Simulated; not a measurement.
SnO$_{2}$: a jump of Cu

Method: DFT PBE, scalar-relativistic, plane waves, PAW. Run with 420 eV cutoff, 3×3×3 k-mesh, Gaussian smearing of 0.02 eV, no spin polarisation.

Host crystal, relaxed:

```
Sn O
1.0
     4.82719    0.00000    0.00000
     0.00000    4.82719    0.00000
     0.00000    0.00000    3.23815
Sn O
2 4
Direct
  0.50000 0.50000 0.50000
  0.00000 0.00000 0.00000
  0.19342 0.80658 0.50000
  0.80658 0.19342 0.50000
  0.30658 0.30658 0.00000
  0.69342 0.69342 0.00000
```

In a supercell of 12 host sites with charge +1, interstitial Cu hops to an equivalent place, moving 0.73 Å between the relaxed ends. Climbing-image nudged elastic band at fixed cell with images 0 (start) to 4 (end), the path measured over all atoms, converged to 0.05 eV/Å; the order of the saddle wasn't checked, and the small cell leaves errors of about a tenth of an eV.

Supercell rows in host cell vectors: 0 1 -1; 0 -1 -1; -1 0 1. Cu was set at (0.150, 0.350, 0.500) of the host cell.

At the relaxed start Cu has 2 O at 1.94 Å, 2 O at 2.15 Å.

(1) What barrier does the band give, and what surrounds the atom at the top?

Results:

(1) 0.02 eV at image 2, where Cu has 4 O at 2.03 Å, 4 Sn at 2.72 Å.

Cost: 1 run of about 4.2 core-minutes, on Arm Neoverse V1 (shared hosts).